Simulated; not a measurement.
TaRu:

```
CELL_PARAMETERS angstrom
3.18700 0.00000 0.00000
0.00000 3.18700 0.00000
0.00000 0.00000 3.18700
ATOMIC_POSITIONS crystal
Ta 0.50000 0.50000 0.50000
Ru 0.00000 0.00000 0.00000
```

Base run:

```yaml
Program: an electronic-structure code
Functional: PBEsol
Potentials_or_basis: built-in PAW
Cutoff: 420 eV
Density_cutoff: 1680 eV
k_mesh: 6 × 6 × 6
Occupations: fermi-dirac, width 0.05 eV
Spin: spin-orbit coupling, no magnetisation
```

Its results: band gap on the k mesh none (metal or under the smearing width); pressure -11.1 GPa.

Problem. After a change of settings the same cell gave: band gap on the k mesh none (metal or under the smearing width); pressure -7.7 GPa. Which change was it?
A. k mesh from 6 × 6 × 6 to 8 × 8 × 8; spin from spin-orbit coupling, no magnetisation to no spin polarisation; potential files from those of the base run to others of the same set
B. functional from PBEsol to r2SCAN; cutoff from 420 eV to 500 eV; density cutoff from 1680 eV to 2000 eV
C. k mesh from 6 × 6 × 6 to 8 × 8 × 8
D. k mesh from 6 × 6 × 6 to 5 × 5 × 5; spin from spin-orbit coupling, no magnetisation to no spin polarisation; potential files from those of the base run to others of the same set

Solution. B.

Caveats: the PAW data sets come from PBE, with cores solved anew for the run's functional, which leaves a small shift of forces and pressure.

Not every run made on this cell is shown here.

Timing: 5 timed runs behind this (inputs of 2 atoms) took 1.1 to 27 s of wall time each (median 9.5 s), on 2 threads of AMD EPYC 7R43 (Zen 3) or Arm Neoverse V1. Of these: PBEsol band structure, 2 s; PBEsol band structure with spin-orbit coupling (2 runs), 9.5 to 13 s each; r2SCAN band structure with spin-orbit coupling, 27 s. This isn't a like-for-like benchmark. The hosts were shared, and the program was a development build.
